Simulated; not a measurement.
A plane-wave DFT run (scalar-relativistic PAW potentials unless the input names others): input and command.

```yaml
crystal:
  lattice:
    - [3.639, 0.0, 0.0]
    - [-1.8195, 3.1514664444, 0.0]
    - [0.0, 0.0, 5.868]
  atoms:
    - { symbol: Sn, position: [0.0, 0.0, 0.0] }
    - { symbol: S, position: [0.3333333333, 0.6666666667, 0.25] }
    - { symbol: S, position: [0.6666666667, 0.3333333333, 0.75] }
basis:
  ecutwfc: 420
kpoints:
  mp_grid: { grid: [9, 9, 6] }
hamiltonian:
  xc: pbe
  dispersion: d3bj
  hubbard: { sites: [{ species: S, l: f, u_eff: 30.0 }] }
scf:
  occupations: { method: gaussian, width: 0.02 }
  max_iter: 80
output:
  forces: true
  eigenvalues: true
  stress: true
```

```bash
dft run input.yaml --threads 1 --pin off --max-ram 2560MiB --backend cpu --events-out ev --progress --plain --runs-dir out
```

Q: What is wrong with this input?

A: The program refuses it, because of a U on a shell that isn't there (hamiltonian.hubbard: not typed → {"sites": [{"species": "S", "l": "f", "u_eff": 30.0}]}). Without that key it is accepted.

Abridged log:
```
Error: inconsistent input (hamiltonian.hubbard.sites[].l, hamiltonian.hubbard.sites[].shell): the file of S doesn't list 4f, and it can't be added: PBE doesn't bind the shell 4f of the free atom, whose level lies at +1.13 eV. Type an atom or ion with it (hamiltonian.pseudopotentials.projection_atoms), take another file or name another shell
```